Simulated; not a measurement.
# PbSe (Clausthalite): equation of state with rPW86-PBE

The system is PbSe (Clausthalite).

```
CELL_PARAMETERS angstrom
0.00000 3.06065 3.06065
3.06065 0.00000 3.06065
3.06065 3.06065 0.00000
ATOMIC_POSITIONS crystal
Pb 0.00000 0.00000 0.00000
Se 0.50000 0.50000 0.50000
```

```json
{"Program": "unnamed code", "Task": "equation of state", "Functional": "rPW86-PBE", "Potentials or basis": "built-in PAW", "Cutoff": "420 eV", "Density cutoff": "1680 eV", "k mesh": "8 × 8 × 8", "Occupations": "fermi-dirac, width 0.05 eV", "Spin": "no spin polarisation"}
```

```
Equilibrium volume : 31.70 Å³/atom (rough: see the caveat)
Bulk modulus       : 44 GPa (rough)
```

Energy against volume, from the lowest point:
| volume (Å³/atom) | energy (meV/atom) |
| --- | --- |
| 26.951 | 121.04 |
| 27.524 | 88.22 |
| 28.097 | 61.12 |
| 28.671 | 39.20 |
| 29.244 | 22.00 |
| 29.818 | 9.06 |
| 30.391 | 0.00 |

All runs of the series together: 9.6 s on 2 threads of Arm Neoverse V1 (shared host).

Caveat: the potentials were made for another functional, which shifts forces and pressure; the minimum lies near or beyond the end of the volumes run. The run has no spin-orbit coupling, so splittings on Pb are missing.
